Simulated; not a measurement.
ScAs:

```xyz
2
Lattice="0.0000 2.7320 2.7320 2.7320 0.0000 2.7320 2.7320 2.7320 0.0000" Properties=species:S:1:pos:R:3 pbc="T T T"
As    2.7320    2.7320    2.7320
Sc    0.0000    0.0000    0.0000
```

Base run:

| Item | Value |
| --- | --- |
| Program | unnamed code |
| Functional | RPBE |
| Potentials or basis | built-in PAW |
| Cutoff | 420 eV (not typed: the program's choice for these potentials) |
| k mesh | 8 × 8 × 8 |
| Occupations | gaussian, width 0.1 eV |
| Spin | no spin polarisation |

Its results: band gap on the k mesh none (metal or under the smearing width); pressure 3.4 GPa.

Q: The run is repeated on the same cell with these changes: functional from RPBE to LDA. What comes out?

A: Band gap on the k mesh none (metal or under the smearing width); pressure -5.3 GPa.

LDA binds more tightly than RPBE, so the same cell stands under less pressure.

Caveats: the PAW data sets come from PBE, with cores solved anew for the run's functional, which leaves a small shift of forces and pressure.

Wall time of the runs with 2 atoms in the input: LDA single point, 1.4 s; RPBE single point, 1.6 s. They ran on 2 threads of Intel Xeon Platinum 8259CL (Skylake/Cascade Lake). Each time covers all that its run computed. The hosts were shared, so the times are rough. The program was a development build.
